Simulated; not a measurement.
Input of a run:

input.yaml

```yaml
crystal:
  lattice:
    - [2.0327141219, 1.1735880455, 3.7165943]
    - [-2.0327141219, 1.1735880455, 3.7165943]
    - [0.0, -2.3471760909, 3.7165943]
  atoms:
    - { symbol: Sb, position: [0.77090159, 0.77090159, 0.77090159] }
    - { symbol: As, position: [0.22910041, 0.22910041, 0.22910041] }
hamiltonian:
  xc: pbe
  pseudopotentials: { kind: paw_fr }
magnetization:
  noncollinear: true
  spin_orbit: true
kpoints:
  mp_grid: { grid: [6, 6, 6] }
  band_path:
    path:
      - [[0.0, 0.0, 0.0], [0.5, 0.0, 0.0], [0.5, 0.2331403558, -0.2331403558]]
      - [[0.7668596442, 0.5, 0.2331403558], [0.5, 0.5, 0.5], [0.0, 0.0, 0.0], [0.3665701779, 0.0, -0.3665701779]]
      - [[0.6334298221, 0.3665701779, 0.0], [0.5, 0.5, 0.0], [0.6334298221, 0.6334298221, 0.2331403558], [0.5, 0.5, 0.5]]
      - [[0.5, 0.0, 0.0], [0.7668596442, 0.3665701779, 0.3665701779]]
    npoints: 14
scf:
  occupations: { method: fermi_dirac, width: 0.05 }
  n_extra_bands: 6
output:
  forces: true
  stress: true
  eigenvalues: true
  fatbands: false
```

Potentials or basis: built-in PAW.

Launch:

```sh
$ dft run input.yaml --threads 2 --pin off --max-ram 5632MiB --backend cpu --events-out ev --progress --plain --runs-dir out
```

Question: Predict the band gap on the k mesh.

Answer: None (metal or under the smearing width).

Question: Predict the largest force.

Answer: 0.109 eV/Å.

Forces in eV/Å, atoms in the order of the input:
```
Sb   0.000  0.000 -0.109
As   0.000  0.000  0.109
```

Timing: the PBE band structure with spin-orbit coupling behind this (2 atoms in its input) took 21 s (wall time) on 2 threads of Intel Xeon Platinum 8259CL (Skylake/Cascade Lake), with a peak memory of 0.62 GiB. The host was shared, so the time is rough. The program was a development build.
